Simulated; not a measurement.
# LuF3 (P-3m1): other levels of theory at one geometry, part 2 of 2

How much do the gap and the pressure of LuF3 (P-3m1) depend on the functional and spin–orbit coupling?

unnamed code; DFT at several levels, plane waves, PAW. The steps go on from the part before.

## 4. PBEsol

input.yaml reads:

```yaml
crystal:
  lattice:
    - [3.92594526, 0.0, 0.0]
    - [-1.96297263, 3.3999683291, 0.0]
    - [0.0, 0.0, 4.3091812136]
  atoms:
    - { symbol: F, position: [0.3333333333, 0.6666666667, 0.6047354755] }
    - { symbol: F, position: [0.6666666667, 0.3333333333, 0.3952645245] }
    - { symbol: F, position: [0.0, 0.0, 0.0] }
    - { symbol: Lu, position: [0.0, 0.0, 0.5] }
basis:
  ecutwfc: 420
  ecutrho_ratio: 4
kpoints:
  mp_grid: { grid: [10, 10, 8] }
hamiltonian:
  xc: pbesol
scf:
  occupations: { method: gaussian, width: 0.05 }
output:
  forces: true
  stress: true
  eigenvalues: true
  populations: true
  hubbard: { sites: [{ species: Lu, l: f }] }
```

Started as:

```
dft run input.yaml --threads 2 --pin off --max-ram 3072MiB --backend cpu --events-out ev --progress --plain --runs-dir out
```

Log (excerpt; [...] marks lines left out):

```text
Warning: RAYON_NUM_THREADS=2 ignored (pool sized by the plan → 2); use --threads N
Lu: projections on atomic orbitals take those of the free atom [Kr 4d10] 4f14 5s2 5p6 5d1 6s2, of charge +0.00 (hamiltonian.pseudopotentials.projection_atoms); the dataset's partial waves leave at most 5.1e-5 of an orbital's norm unspanned inside its sphere
[...]
Pseudopotentials: kind: paw
Pseudopotential: F, paw, valence charge 7, recommended cutoff 420 eV (normal), F.paw
Pseudopotential: Lu, paw, valence charge 25, recommended cutoff 420 eV (normal), Lu.paw
Functional definition: PBEsol
[...]
Crystal: 4 atoms, lattice volume = 57.519 Å³
Basis set: ecut = 420 eV, 1143 PW (Γ), exchange–correlation on 54×54×60 points (8 copies of the dense FFT grid, shifted against one another)
Bands: 28, of which v1, the nominal top of the filled ones, is band 23 counted from 1 (22 counted from 0)
Symmetry: 12 space group operations
[...]
  atom   2  F      0.00000000    -0.00000000     0.12343202
  atom   3  F     -0.00000000    -0.00000000     0.00000000
  atom   4  Lu     0.00000000     0.00000000     0.00000000
[...]
--- Stress (GPa, compression-positive) ---
       -4.562688      -0.000000      -0.000000
       -0.000000      -4.562688       0.000000
       -0.000000       0.000000      -4.216629
  P = ⅓ Tr σ = -4.4473 GPa (-44.473 kbar)
--- Band table (eV; the first three rows and the last of 94) ---
[... band rows left out ...]
[...]
--- Löwdin populations: 4 sites ---
  site symbol       q [e]
     0      F      7.4251
     1      F      7.4251
     2      F      7.4290
     3     Lu     23.6344
  spilling = 0.001881 (of n_electrons = 46.000000)
--- Occupation matrices: 1 shell (Löwdin-built; ε = 2.00e-2, provisional) ---
  Lu3 f_4F: site group D3d (-3m)
  Lu3 f_4F -      Tr n = 6.9991  λ = 1.000 1.000 1.000 1.000 1.000 1.000 1.000  [7× z3 0.14 Eu(0.57)]
  Tr n, λ and their labels are of the run-group-symmetrised matrices; stabiliser: 24 of 24 elements of G0×{1,Θ} (closed), max defect 5.1e-15 at τ = 4.2e-3
```

Run time: 3.8 s. Hardware: 2 threads of Intel Xeon Platinum 8488C (Sapphire Rapids), shared host; peak memory 0.47 GiB.

In short: volume 14.380 Å³/atom, pressure -4.45 GPa, mesh gap 6.62 eV.

## 5. LDA

Changes to input.yaml since step 4:

```diff
@@ -16,3 +16,3 @@
 hamiltonian:
-  xc: pbesol
+  xc: lda
 scf:
```

Started as:

```
dft run input.yaml --threads 2 --pin off --max-ram 3072MiB --backend cpu --events-out ev --progress --plain --runs-dir out
```

Log (excerpt; [...] marks lines left out):

```text
Warning: RAYON_NUM_THREADS=2 ignored (pool sized by the plan → 2); use --threads N
Lu: projections on atomic orbitals take those of the free atom [Kr 4d10] 4f14 5s2 5p6 5d1 6s2, of charge +0.00 (hamiltonian.pseudopotentials.projection_atoms); the dataset's partial waves leave at most 5.1e-5 of an orbital's norm unspanned inside its sphere
[...]
[... 3 set-up lines as earlier in the session ...]
Functional definition: SPW92
[...]
Crystal: 4 atoms, lattice volume = 57.519 Å³
Basis set: ecut = 420 eV, 1143 PW (Γ)
Bands: 28, of which v1, the nominal top of the filled ones, is band 23 counted from 1 (22 counted from 0)
[... 1 set-up line as earlier in the session ...]
Space group: P-3m1 (ITA 164), of the structure as read, at distance tolerance 3.9e-5 Å
k-points: 94 of 800
[...]
  atom   2  F      0.00000000    -0.00000000     0.23792829
  atom   3  F     -0.00000000     0.00000000     0.00000000
  atom   4  Lu    -0.00000000     0.00000000     0.00000000
[...]
--- Stress (GPa, compression-positive) ---
       -9.306888      -0.000000      -0.000000
        0.000000      -9.306888       0.000000
       -0.000000       0.000000      -8.715609
  P = ⅓ Tr σ = -9.1098 GPa (-91.098 kbar)
--- Band table (eV; the first three rows and the last of 94) ---
[... band rows left out ...]
[...]
--- Löwdin populations: 4 sites ---
  site symbol       q [e]
     0      F      7.4137
     1      F      7.4137
     2      F      7.4171
     3     Lu     23.6667
  spilling = 0.001929 (of n_electrons = 46.000000)
--- Occupation matrices: 1 shell (Löwdin-built; ε = 2.00e-2, provisional) ---
  Lu3 f_4F: site group D3d (-3m)
  Lu3 f_4F -      Tr n = 6.9990  λ = 1.000 1.000 1.000 1.000 1.000 1.000 1.000  [7× z3 0.14 Eu(0.57)]
  Tr n, λ and their labels are of the run-group-symmetrised matrices; stabiliser: 24 of 24 elements of G0×{1,Θ} (closed), max defect 5.1e-15 at τ = 4.2e-3
```

Run time: 3.8 s. Hardware: 2 threads of Intel Xeon Platinum 8488C (Sapphire Rapids), shared host; peak memory 0.48 GiB.

Result: volume 14.380 Å³/atom, pressure -9.11 GPa, mesh gap 6.42 eV.

## 6. HSE06

Changes to input.yaml since step 5:

```diff
@@ -14,5 +14,5 @@
 kpoints:
-  mp_grid: { grid: [10, 10, 8] }
+  mp_grid: { grid: [6, 6, 4] }
 hamiltonian:
-  xc: lda
+  xc: hse06
 scf:
@@ -25 +25,5 @@
   hubbard: { sites: [{ species: Lu, l: f }] }
+  write_density: true
+  write_potential: true
+  elf: true
+  volumetric_format: npy
```

Started as:

```
dft run input.yaml --threads 2 --pin off --max-ram 3072MiB --backend cpu --events-out ev --progress --plain --runs-dir out
```

Log:

```text
Warning: output.stress: scf.convergence.dr2_threshold = 1e-7 eV (the SCF's general default) is looser than the 4e-10 eV advised for a printed stress (1e-10 eV for each atom of the cell: 4). What an SCF threshold leaves in a stress goes as its square root, and in the free energy as the threshold itself, and one threshold admits the most on a small cell: of the crystals measured, under no hybrid functional and no lock of the moments, on runs that ended without the residual-converged pass, on stresses that held no estimate of that error, the worst erred by over 100 MPa in a component at 1e-7 eV an atom and by under 5 at 1e-10. Set scf.convergence.dr2_threshold to 4e-10 eV or tighter. The threshold is an SCF's pass mark: one that does not reach it within its budget of iterations ends unconverged, or closes short of it on a stop that the run arms, and scf.convergence.dr2_threshold's page says what that costs each kind of run
Warning: output.stress: scf.exx.energy_threshold = 1e-6 eV is looser than the 4e-8 eV advised for a stress under a hybrid functional (1e-8 eV for each atom of the cell: 4). Every SCF of the exchange loop can meet its threshold on dr2 while the loop round them stops early: no threshold on dr2 bounds what that leaves in the stress. Set scf.exx.energy_threshold to 4e-8 eV or tighter. The threshold is the loop's pass mark: a loop that does not reach it within its budget of cycles ends unconverged, and scf.exx.energy_threshold's page has the law
Warning: RAYON_NUM_THREADS=2 ignored (pool sized by the plan → 2); use --threads N
Lu: projections on atomic orbitals take those of the free atom [Kr 4d10] 4f14 5s2 5p6 5d1 6s2, of charge +0.00 (hamiltonian.pseudopotentials.projection_atoms); the dataset's partial waves leave at most 5.1e-5 of an orbital's norm unspanned inside its sphere
[... 4 set-up lines as earlier in the session ...]
Functional definition: HSE06
  parameter a = 0.25
  parameter omega = 0.11/bohr
  exchange = pbe_x - a*pbe_x_sr(omega) + a*exact_x_sr(omega)
  correlation = pbe_c
Crystal: 4 atoms, lattice volume = 57.519 Å³
Basis set: ecut = 420 eV, 1143 PW (Γ), exchange–correlation on 54×54×60 points (8 copies of the dense FFT grid, shifted against one another)
Bands: 28, of which v1, the nominal top of the filled ones, is band 23 counted from 1 (22 counted from 0)
[... 2 set-up lines as earlier in the session ...]
k-points: 24 of 144
Non-local potential: F, projectors of the file, l = 0: 2, l = 1: 2, l = 2: 1
Non-local potential: Lu, projectors of the file, l = 0: 3, l = 1: 2, l = 2: 2, l = 3: 3
[... 1 set-up line as earlier in the session ...]
PAW frozen core: F, regenerated for the run's functional, and the local potential with it (the file was generated under x = pbe(κ = 0.804, μ = 0.2195149727645171), c = pbe(β = 0.06672455060314922))
PAW frozen core: Lu, regenerated for the run's functional, and the local potential with it (the file was generated under x = pbe(κ = 0.804, μ = 0.2195149727645171), c = pbe(β = 0.06672455060314922))
[... 1 set-up line as earlier in the session ...]
PAW one-centre angular grid: Lu, 590 points (default); XC on 96 Gauss nodes
Initial density: superposition of atomic densities (neutral atoms: chi_scale 0, normalization atom), corrected by the library's trained network
[... 1 set-up line as earlier in the session ...]
Functional: x = pbe(κ = 0.804, μ = 0.2195149727645171), c = pbe(β = 0.06672455060314922), warm-up for x = pbe(κ = 0.804, μ = 0.2195149727645171) + 0.25 (exact − pbe) at short range (hse, ω = 0.20786987370883472 Å⁻¹), c = pbe(β = 0.06672455060314922); HSE06 as pw.x's `hse` composes it (authors' and Libxc's form: `xc: wpbeh`)
SCF iter   1: F=—  HF=-17165.109441 eV  |F-HF|=—  |Δ(HF+E_count)|=         —  Δρ=1.36e-3  dr2=4.34e-4  ethr=1.77e-3  ⟨swp⟩=2.0  Hψ=4225  notcnv=0
preconditioner: auto → none  [insulator: Δε(μ)=6.789 eV  Ē_g=16.406 eV  σ=0.050 eV  W_gap=1.00  n_scr=20 (ndim 8)  ℏωp=32.5 eV  f_vac=0.241  D(μ)=0.00/eV (n_scr^D=0)]
SCF iter   2: F=-17165.107590 eV  HF=-17165.109116 eV  |F-HF|=1.53e-3  |Δ(HF+E_count)|=   3.24e-4  Δρ=1.03e-3  dr2=3.80e-4  ethr=9.43e-7  ⟨swp⟩=4.5  Hψ=2377  notcnv=0  defer=5
SCF 1 stopped early in 2 iterations: F = -17165.107590 eV  dr2 = 3.80e-4
Initial density: handed on by an earlier stage of this run
Initial wavefunctions: those handed on with the density
Functional: x = pbe(κ = 0.804, μ = 0.2195149727645171) + 0.25 (exact − pbe) at short range (hse, ω = 0.20786987370883472 Å⁻¹), c = pbe(β = 0.06672455060314922); HSE06 as pw.x's `hse` composes it (authors' and Libxc's form: `xc: wpbeh`)
Exchange kernel: α = 0.2500, screened, ω = 0.2079 Å⁻¹, Wigner–Seitz truncation, v(0) = 1044.4900 eV·Å³, q-mesh 6×6×4, nearest image of the exchange supercell L = 17.24 Å, pair-density grid 24×24×24, without the augmentation charges, whose exchange is taken in its separable form by FFT convolution over the k-point mesh (sized by the pseudopotential files, 24×24×30 at the most), smooth part of the exact exchange by density-matrix convolution
Frozen-core exchange: fock
SCF iter   1: F=—  HF=-17164.763519 eV  |F-HF|=—  |Δ(HF+E_count)|=         —  Δρ=1.15e-2  dr2=6.95e-2  ethr=8.25e-6  ⟨swp⟩=5.7  Hψ=3072  notcnv=0
preconditioner: auto → none  [insulator: Δε(μ)=9.405 eV  Ē_g=19.808 eV  σ=0.050 eV  W_gap=1.00  n_scr=20 (ndim 8)  ℏωp=32.5 eV  f_vac=0.242  D(μ)=0.00/eV (n_scr^D=0)]
SCF iter   2: F=—  HF=-17164.701949 eV  |F-HF|=—  |Δ(HF+E_count)|=   6.16e-2  Δρ=7.31e-3  dr2=1.94e-2  ethr=8.25e-6  ⟨swp⟩=4.6  Hψ=2511  notcnv=0
SCF iter   3: F=—  HF=-17164.688560 eV  |F-HF|=—  |Δ(HF+E_count)|=   1.34e-2  Δρ=2.91e-3  dr2=3.17e-3  ethr=8.25e-6  ⟨swp⟩=4.0  Hψ=2265  notcnv=0
SCF iter   4: F=—  HF=-17164.706820 eV  |F-HF|=—  |Δ(HF+E_count)|=   1.83e-2  Δρ=1.83e-3  dr2=1.98e-3  ethr=3.26e-6  ⟨swp⟩=4.3  Hψ=2074  notcnv=0
iter 5 solved again at ethr=2.13e-8 eV; its pass at ethr=3.26e-6 eV (dr2=9.81e-6 eV) is discarded
SCF iter   5: F=—  HF=-17164.705899 eV  |F-HF|=—  |Δ(HF+E_count)|=   9.20e-4  Δρ=1.95e-4  dr2=2.54e-5  ethr=2.13e-8  ⟨swp⟩=3.4  Hψ=3325  notcnv=0
SCF iter   6: F=—  HF=-17164.706051 eV  |F-HF|=—  |Δ(HF+E_count)|=   1.52e-4  Δρ=1.84e-4  dr2=1.63e-5  ethr=2.07e-8  ⟨swp⟩=4.8  Hψ=2214  notcnv=0
SCF iter   7: F=-17164.706044 eV  HF=-17164.706047 eV  |F-HF|=3.54e-6  |Δ(HF+E_count)|=   4.37e-6  Δρ=3.68e-5  dr2=8.17e-7  ethr=2.07e-8  ⟨swp⟩=3.9  Hψ=1609  notcnv=0
SCF 2 stopped early in 7 iterations: F = -17164.706044 eV  dr2 = 8.17e-7
  Residual-converged pass: ⟨swp⟩=4.0  Hψ=2212  notcnv=0  max |occ|·‖R‖ = 6.2e-6 eV (tolerance 6.7e-6 eV)  dr2=8.05e-7  dr2_onsite=1.04e-7  max |Δocc| = 0.0e0
hybrid outer 1: dexx = +1.934e-2 eV, tail = 6.10e-4 eV
Exchange kernel: α = 0.2500, screened, ω = 0.2079 Å⁻¹, Wigner–Seitz truncation, v(0) = 1044.4900 eV·Å³, q-mesh 6×6×4, nearest image of the exchange supercell L = 17.24 Å, pair-density grid 24×24×24, without the augmentation charges, whose exchange is taken in its separable form by FFT convolution over the k-point mesh (sized by the pseudopotential files, 24×24×30 at the most), smooth part of the exact exchange by density-matrix convolution
Frozen-core exchange: fock
SCF iter   1: F=—  HF=-17164.705284 eV  |F-HF|=—  |Δ(HF+E_count)|=         —  Δρ=6.00e-5  dr2=1.25e-6  ethr=6.63e-6  ⟨swp⟩=3.7  Hψ=1384  notcnv=0
preconditioner: auto → none  [insulator: Δε(μ)=9.253 eV  Ē_g=19.520 eV  σ=0.050 eV  W_gap=1.00  n_scr=20 (ndim 8)  ℏωp=32.5 eV  f_vac=0.252  D(μ)=0.00/eV (n_scr^D=0)]
SCF iter   2: F=—  HF=-17164.705290 eV  |F-HF|=—  |Δ(HF+E_count)|=   6.18e-6  Δρ=2.80e-5  dr2=2.08e-7  ethr=2.31e-9  ⟨swp⟩=5.0  Hψ=2474  notcnv=0  defer=1
SCF iter   3: F=—  HF=-17164.705290 eV  |F-HF|=—  |Δ(HF+E_count)|=   2.80e-8  Δρ=1.17e-5  dr2=4.91e-8  ethr=3.62e-10  ⟨swp⟩=3.0  Hψ=1290  notcnv=0  defer=1
SCF iter   4: F=—  HF=-17164.705291 eV  |F-HF|=—  |Δ(HF+E_count)|=   2.64e-7  Δρ=4.72e-6  dr2=7.95e-9  ethr=5.35e-11  ⟨swp⟩=4.5  Hψ=2313  notcnv=0  defer=5
SCF iter   5: F=-17164.705291 eV  HF=-17164.705291 eV  |F-HF|=1.64e-10  |Δ(HF+E_count)|=   9.20e-9  Δρ=6.68e-7  dr2=2.51e-10  ethr=1.55e-11  ⟨swp⟩=4.0  Hψ=1995  notcnv=0  defer=1
SCF 3 converged in 5 iterations: F = -17164.705291 eV  dr2 = 2.51e-10
  Residual-converged pass: ⟨swp⟩=3.9  Hψ=1475  notcnv=0  max |occ|·‖R‖ = 6.1e-7 eV (tolerance 6.3e-7 eV)  dr2=2.50e-10  dr2_onsite=7.45e-11  max |Δocc| = 0.0e0
hybrid outer 2: dexx = +1.617e-6 eV, tail = 1.37e-7 eV, Δε = 8.76e-3 eV (about 3.60e-4 eV left of the loop's levels), ΔF = 1.28e-3 eV/Å (tail 7.58e-4)
Exchange kernel: α = 0.2500, screened, ω = 0.2079 Å⁻¹, Wigner–Seitz truncation, v(0) = 1044.4900 eV·Å³, q-mesh 6×6×4, nearest image of the exchange supercell L = 17.24 Å, pair-density grid 24×24×24, without the augmentation charges, whose exchange is taken in its separable form by FFT convolution over the k-point mesh (sized by the pseudopotential files, 24×24×30 at the most), smooth part of the exact exchange by density-matrix convolution
Frozen-core exchange: fock
SCF iter   1: F=—  HF=-17164.705290 eV  |F-HF|=—  |Δ(HF+E_count)|=         —  Δρ=2.99e-6  dr2=3.71e-9  ethr=1.49e-9  ⟨swp⟩=7.7  Hψ=1543  notcnv=0
SCF iter   2: F=-17164.705290 eV  HF=-17164.705290 eV  |F-HF|=8.00e-11  |Δ(HF+E_count)|=   1.00e-9  Δρ=8.35e-7  dr2=2.27e-10  ethr=7.78e-12  ⟨swp⟩=4.0  Hψ=2044  notcnv=0
SCF 4 converged in 2 iterations: F = -17164.705290 eV  dr2 = 2.27e-10
  Residual-converged pass: ⟨swp⟩=2.4  Hψ=1234  notcnv=0  max |occ|·‖R‖ = 1.4e-6 eV (tolerance 1.5e-6 eV)  dr2=2.27e-10  dr2_onsite=5.83e-11  max |Δocc| = 0.0e0
hybrid outer 3: dexx = +9.867e-10 eV, tail = 6.35e-10 eV, Δε = 1.19e-4 eV (about 2.03e-5 eV left of the loop's levels), ΔF = 4.47e-5 eV/Å (tail 3.98e-5)
hybrid SCF converged: 3 outer / 14 inner (+2 warm-up), last move |dexx| = 9.87e-10 eV, tail = 6.35e-10 eV
Stability not checked: this state was not tested for a lower state beside it, because the functional holds exact exchange (a hybrid, or Hartree-Fock), whose exchange loop this test does not read (fock_operator; see scf.lower_state_search)
Free energy (F): -17164.705290 eV
Frozen-core exchange: fock
Harris-Foulkes:  -17164.705290 eV  (|F-HF|=8.00e-11)
Internal energy: -17164.705290 eV  (E = F + TS)
E sigma→0 (E₀):  -17164.705290 eV
Fermi energy:    7.580773 eV
--- Per-component energies (eV) ---
  E_band       = -298.988805
  E_kinetic    = 1038.349013
  E_local      = -9416.465831  (includes V_loc(G=0)·N_el)
  E_nonlocal   = 781.099304
  E_hartree    = 3905.857282
  E_xc         = -364.781623
  E_vxc        = -447.081929  (∫ρ·V_xc dr)
  E_exx        = -187.029576  (= α·E_x^exact, valence–valence)
  E_paw        = -7870.682082  (= ΣΔE_a)
  E_vpaw       = 307.449517  (= ΣTr[D̂ρ^β])
  E_aug_tail   = 0.006261  (compensation charges beyond the density's cutoff)
  E_ewald      = -5052.648898
  E_core_change = 1.590858  (= ΣΔE_core)
  E_smearing   = -0.000000  (= −TS)
  E_closure    = -0.000000  (closes the sum)
  Σ components = -17164.705290   (vs F -17164.705290, Δ=0.00e0)
--- Forces (eV/Å), atoms counted from 1 ---
  atom   1  F     -0.00000000     0.00000000    -0.08089628
  atom   2  F      0.00000000    -0.00000000     0.08089628
  atom   3  F      0.00000000     0.00000000     0.00000000
  atom   4  Lu     0.00000000     0.00000000     0.00000000
  max |Σ_I F_I| component: 2.31e-18 eV/Å
--- Stress (GPa, compression-positive) ---
       -2.454511       0.000000      -0.000000
        0.000000      -2.454511      -0.000000
       -0.000000       0.000000      -2.267414
  P = ⅓ Tr σ = -2.3921 GPa (-23.921 kbar)
--- Band table (eV; the first three rows and the last of 24) ---
  k-point 0: bands = ["-50.8652", "-20.4346", "-20.2184", "-20.2184", "-19.2876", "-18.4258", "-18.0433", "-0.4348", "-0.4348", "0.3061", "0.6120", "0.6120", "0.6427", "0.6846", "0.6846", "0.7571", "1.4702", "1.7467", "2.0347", "2.0347", "2.6204", "2.7651", "2.7651", "12.2072", "13.6804", "13.6804", "16.2565", "17.2657"]
  k-point 1: bands = ["-50.8645", "-20.9730", "-20.2155", "-20.2155", "-19.2527", "-18.1187", "-17.6037", "-0.4414", "-0.4414", "0.1852", "0.6139", "0.6324", "0.6324", "0.7132", "0.7132", "0.7571", "1.1191", "1.6948", "2.0134", "2.0134", "2.0727", "2.6128", "2.6128", "13.0318", "14.1249", "14.1249", "16.5594", "17.3355"]
  k-point 2: bands = ["-50.8638", "-21.3320", "-20.2126", "-20.2126", "-19.2416", "-18.1045", "-17.0110", "-0.4482", "-0.4482", "-0.1691", "0.5517", "0.6398", "0.6398", "0.7571", "0.7610", "0.7610", "0.7914", "1.6303", "1.8780", "1.9850", "1.9850", "2.4676", "2.4676", "14.5854", "14.5854", "14.6262", "15.1009", "17.4240"]
  k-point 23: bands = ["-50.8571", "-21.2484", "-20.9405", "-20.9405", "-17.9147", "-17.9147", "-17.0226", "-0.7602", "0.0970", "0.2095", "0.2095", "0.4655", "0.7213", "0.7213", "0.7791", "0.8639", "0.8639", "0.8677", "1.9933", "1.9933", "2.4657", "2.4657", "2.7456", "14.1798", "14.1798", "15.2167", "15.2167", "18.3947"]
--- Löwdin populations: 4 sites ---
  site symbol       q [e]
     0      F      7.4793
     1      F      7.4793
     2      F      7.4825
     3     Lu     23.4760
  spilling = 0.001805 (of n_electrons = 46.000000)
--- Occupation matrices: 1 shell (Löwdin-built; ε = 2.00e-2, provisional) ---
  Lu3 f_4F: site group D3d (-3m)
  Lu3 f_4F -      Tr n = 6.9989  λ = 1.000 1.000 1.000 1.000 1.000 1.000 1.000  [7× z3 0.14 Eu(0.57)]
  Tr n, λ and their labels are of the run-group-symmetrised matrices; stabiliser: 24 of 24 elements of G0×{1,Θ} (closed), max defect 5.1e-15 at τ = 4.2e-3
```

Run time: 36 s. Hardware: 2 threads of Intel Xeon Platinum 8488C (Sapphire Rapids), shared host; peak memory 1.6 GiB.

In short: volume 14.380 Å³/atom, pressure -2.39 GPa, mesh gap 9.25 eV.

Density in a lattice plane of the grid's cell (edges 3.93 and 4.31 Å, at 0.000 of the third edge), which holds F and Lu.

Ten even steps from '0' (0.01 e/Å³) to '9' (47.59 e/Å³):
```
2110000000000000000011
1000000000000000000000
0000000000000000000000
0000000000000000000000
0000000000000000000000
0000000000000000000000
1100000000000000000001
3210000000000000000012
7631000000000000000136
9842000000000000000248
7631000000000000000136
3210000000000000000012
1100000000000000000001
0000000000000000000000
0000000000000000000000
0000000000000000000000
0000000000000000000000
1000000000000000000000
2110000000000000000011
2210000000000000000012
```
Columns run along the first of these edges and rows up along the second, over one cell in 22 and 20 even steps from the bottom left corner. Atoms in the plane (fractional): F at (0.00, 0.00), Lu at (0.00, 0.50).

ELF in the same plane.

Ten even steps from ' ' (0.00) to '@' (0.88):
```
**##%%@@%%##==::              ::==##%%@@%%##
%%%%@@%%##**--..              ..--**##%%@@%%
%%%%%%##++--..                  ..--++##%%%%
====----::..                      ..::----==
::......            ......            ......
++++==--..        ..........        ..--==++
@@@@%%**==::      ..........      ::==**%%%%
@@@@@@@@##--..                  ..--##@@@@@@
@@@@@@@@%%++..                  ..++%%@@@@@@
@@@@@@@@%%++::                  ::++%%@@@@@@
@@@@@@@@%%++..                  ..++%%@@@@@@
@@@@@@@@##--..                  ..--##@@@@@@
@@%%%%**==::      ..........      ::==**%%@@
++++==--..        ..........        ..--==++
::......            ......            ......
====----::..                      ..::----==
%%%%%%##++--..                  ..--++##%%%%
%%%%@@%%##**--..              ..--**##%%@@%%
**##%%@@%%##==::              ::==##%%@@%%##
==**%%@@%%##++::              ::++##%%@@%%**
```
Columns run along the first of these edges and rows up along the second, over one cell in 22 and 20 even steps from the bottom left corner. Atoms in the plane (fractional): F at (0.00, 0.00), Lu at (0.00, 0.50).

Both are smooth fields of the valence electrons: close to the nuclei they are not physical.

Outside the cores ELF peaks at 0.83 in the shell around F, 0.6 Å from F.

## 7. All levels side by side

The summary covers parts 1 to 2.

| level | mesh | gap on the mesh (eV) | gap less HSE06's (eV) | pressure (GPa) | time |
| --- | --- | --- | --- | --- | --- |
| PBE | 10×10×8 | 6.77 | -2.49 | 0.0 | 23 s* |
| LDA | 10×10×8 | 6.42 | -2.84 | -9.1 | 3.8 s |
| PBEsol | 10×10×8 | 6.62 | -2.63 | -4.4 | 3.8 s |
| PBE+SOC | 10×10×8 | 6.44 | -2.82 | -0.1 | 31 s* |
| r²SCAN | 10×10×8 | 7.27 | -1.98 | -4.1 | 8.1 s |
| HSE06 | 6×6×4 | 9.25 | 0 | -2.4 | 36 s |

Times are on 2 threads of Intel Xeon Platinum 8488C (Sapphire Rapids), shared host. * Includes bands or densities of states.

The pressure runs from -9.1 GPa (LDA) to 0.0 GPa (PBE); a negative pressure means that level wants a smaller cell, a positive one a larger cell. The gap is widest with HSE06 (9.25 eV) and narrowest with LDA (6.42 eV). Spin–orbit coupling alone moves the gap by -0.33 eV. Taking HSE06 as the top rung, r²SCAN comes nearest in gap (-1.98 eV) at 16 s of CPU time against 64 s; the meshes differ, and the hybrid has no spin–orbit coupling. Total energies of different levels have different zeros and can't be compared.
